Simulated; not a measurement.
The system is KNi2S2.

```
Ni K S
1.0
    -1.89550    1.89550    6.41450
     1.89550   -1.89550    6.41450
     1.89550    1.89550   -6.41450
Ni K S
2 1 2
Direct
  0.25000 0.75000 0.50000
  0.75000 0.25000 0.50000
  0.00000 0.00000 0.00000
  0.64000 0.64000 0.00000
  0.36000 0.36000 0.00000
```

Alike in all runs: program unnamed; functional PBEsol; potentials or basis built-in PAW; cutoff 420 eV (not typed: the program's choice for these potentials); k mesh 8 × 8 × 8; occupations fermi-dirac, width 0.05 eV.

Starts and where they ended:

```csv
start,free energy over the lowest (meV/atom),net moment (μB),site or absolute moments (μB),gap
"collinear spin, program default start; fixed moment 0",19.8,0.00,-,-
"collinear spin, ferromagnetic start of up to 1 μB; fixed moment 2",2.3,2.00,Ni +0.80; K +0.01; S +0.14,-
"collinear spin, ferromagnetic start of up to 1.5 μB; fixed moment 3",6.6,3.00,Ni +1.11; K +0.02; S +0.26,-
"collinear spin, ferromagnetic start of up to 2 μB; fixed moment 4",337.3,4.00,Ni +1.26; K +0.08; S +0.38,-
"collinear spin, ferromagnetic start of up to 1.25 μB; fixed moment 2.5",0.0,2.50,Ni +0.96; K +0.01; S +0.20,-
"collinear spin, ferromagnetic start of up to 0.5 μB; fixed moment 1",13.7,1.00,Ni +0.42; K +0.01; S +0.06,-
"collinear spin, ferromagnetic start of up to 0.25 μB; fixed moment 0.5",18.1,0.50,Ni +0.21; K +0.00; S +0.03,-
"collinear spin, ferromagnetic start of up to 0.75 μB; fixed moment 1.5",7.8,1.50,Ni +0.62; K +0.01; S +0.10,-
```

All polarised runs hold their moment fixed, so the table maps the energy against it. A still lower state may exist.

Caveats: the cell is far from rest, so the order of the states can change on relaxing; the total moment is fixed, so each spin has its own Fermi level; forces of over 1 eV/Å show positions far from the minimum, so gaps and moduli don't describe the material at rest.

Cost: 8 timed runs behind this (PBEsol single point; inputs of 5 atoms) took 15 to 33 s of wall time each (median 26 s), on one thread of Intel Xeon at 2.3 GHz. Launch command: `dft run input.yaml --threads 1 --pin off --max-ram 3584MiB --backend cpu --events-out ev --progress --plain --runs-dir out`. The hosts were shared, so the times are rough. The program was a development build.
